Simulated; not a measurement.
**Structures of CaB$_{2}$: which is lowest?**

Plane-wave DFT with scalar-relativistic PAW potentials, cutoff 420 eV, Γ-centred meshes chosen by cell and gap, Gaussian smearing with energies taken to zero width. Every cell was relaxed (cell and atoms) in a run of its own, within the symmetry of its start. Functional: PBE.

Relaxed structures (starts from databases or built by putting these elements on another compound's sites):
A. I4_1/amd, 6 atoms in the computed cell, a = 3.572 Å, c = 11.550 Å; sites (symmetry × multiplicity) Ca -4m2 × 4, B 2mm. × 8; start: built
B. P6/mmm, 3 atoms in the computed cell, a = 3.218 Å, c = 4.076 Å; sites (symmetry × multiplicity) Ca 6/mmm × 1, B -6m2 × 2; start: built
C. R3m, 3 atoms in the computed cell, a = 3.226 Å, c = 13.081 Å; sites (symmetry × multiplicity) Ca 3m × 3, B 3m × 3 + 3m × 3; start: built

Question: Rank them by energy. Could pressure change the order?

Answer:
| structure | group | E − E(lowest) (meV/atom) | V (Å³/atom) | gap on mesh (eV) |
| --- | --- | --- | --- | --- |
| B | P6/mmm | 0.0 | 12.18 | 0.00 |
| A | I4_1/amd | 290 | 12.28 | 0.00 |
| C | R3m | 292 | 13.10 | 0.00 |

B is lowest, 290 meV/atom under A. The lowest is also the densest of these, so pressure wouldn't bring one of the others in at first order. Other structures may lie lower than all of these, and vibrations aren't counted.

Cost: 3 timed runs behind this (PBE cell relaxation; inputs of 3 to 6 atoms) took 20 s to 2.4 min of wall time each, on one thread of Arm Neoverse V1 (where recorded). Launch command of the longest: `dft run input.yaml --threads 1 --pin off --max-ram 2560MiB --backend cpu --events-out ev --progress --plain --runs-dir out`. Some hosts were shared, so the times are rough. The program was a development build.
